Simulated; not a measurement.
**ZrTiN2 under changes of volume**

One of the cells (10.980 Å³/atom); the others are scaled copies at fixed shape and fractional positions:

```
Zr Ti N
1.0
     1.57391    0.90870    5.11815
    -1.57391    0.90870    5.11815
     0.00000   -1.81740    5.11815
Zr Ti N
1 1 2
Direct
  0.50000 0.50000 0.50000
  0.00000 0.00000 0.00000
  0.25633 0.25633 0.25633
  0.74367 0.74367 0.74367
```

The cell comes from a database or a generator and needn't be the stable form of this composition.

```yaml
Program: an electronic-structure code
Functional: r2SCAN
Potentials_or_basis: built-in PAW
Cutoff: "500 eV (not typed: the program's choice for these potentials)"
k_mesh: 10 × 10 × 10
Occupations: fermi-dirac, width 0.05 eV
Spin: no spin polarisation
```

| volume (Å³/atom) | energy over the lowest point (meV/atom) | pressure (GPa) | largest force (eV/Å) |
| --- | --- | --- | --- |
| 10.321 | 17.52 | 12.9 | 0.057 |
| 10.541 | 4.46 | 6.3 | 0.117 |
| 10.760 | 0.00 | 0.4 | 0.172 |
| 10.980 | 3.26 | -5.0 | 0.223 |
| 11.200 | 13.46 | -9.8 | 0.270 |
| 11.419 | ? | ? | ? |
| 11.639 | 51.97 | -18.0 | 0.353 |

Question: What does the run at 11.419 Å³/atom give?

Answer: Energy over the lowest point 29.91 meV/atom; pressure -14.1 GPa; largest force 0.313 eV/Å.

Worked out: A Birch-Murnaghan fit of order 3 (a polynomial in V^(-2/3)) to the other rows has its minimum at 10.77 Å³/atom with B0 = V·E''(V) = 274 GPa and B' = 4.2 at fixed shape and positions, which overstates the stiffness. It gives 29.86 meV/atom at 11.419 Å³/atom, against the run's 29.91, and -dE/dV = -14.1 GPa, against -14.1.

Energies are extrapolated to zero smearing.

Caveats: the PAW data sets come from PBE, with cores solved anew for the run's functional, which leaves a small shift of forces and pressure.

Run times: 7 timed runs behind this (r2SCAN single point; inputs of 4 atoms) needed 7.9 to 14 s of wall time each (median 8.5 s), on 2 threads of Arm Neoverse V1. Launch command: `dft run input.yaml --threads 2 --pin off --max-ram 5632MiB --backend cpu --events-out ev --progress --plain --runs-dir out`. The hosts were shared with other jobs. The program was a development build.
